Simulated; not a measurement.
Computed with an electronic-structure code, DFT PBEsol, scalar-relativistic, plane waves, PAW.

Plane waves to 420 eV, a k mesh through Γ of 12×12×8 on the computed 4-atom cell and Gaussian smearing (0.10 eV); no spin polarisation.

```xyz
4
Lattice="6.4333 -1.9681 -0.0269 6.4333 1.9681 -0.0269 -2.1929 0.0000 5.6022" Properties=species:S:1:pos:R:3 pbc="T T T"
Ca   -0.5214    0.0000    4.6333
Ca   11.1952    0.0000    0.9151
Mg    3.0891    0.0000    3.6149
Mg    7.5847    0.0000    1.9334
```

Q: Is this geometry at equilibrium? Which atom feels the largest force?

A: It isn't. Atom 1 (Ca) feels (0.16, 0.00, -0.02) eV/Å, 0.159 eV/Å in size, and symmetry-related atoms feel the same size.

Q: Give all forces and the stress.

A:
```tsv
atom	Fx	Fy	Fz
Ca1	0.157	0.000	-0.024
Ca2	-0.157	0.000	0.024
Mg3	0.032	0.000	-0.097
Mg4	-0.032	0.000	0.097
```
Stress (GPa, compression positive):
```
-2.72  0.00  0.10
 0.00 -3.13  0.00
 0.10  0.00 -2.53
```

Cost: the PBEsol single point behind this (4 atoms in its input) took 64 s of wall time on one thread (processor not recorded). Launch command: `dft run input.yaml --threads 1 --pin off --max-ram 1331MiB --backend cpu --events-out ev --progress --plain --runs-dir out`. The program was a development build.
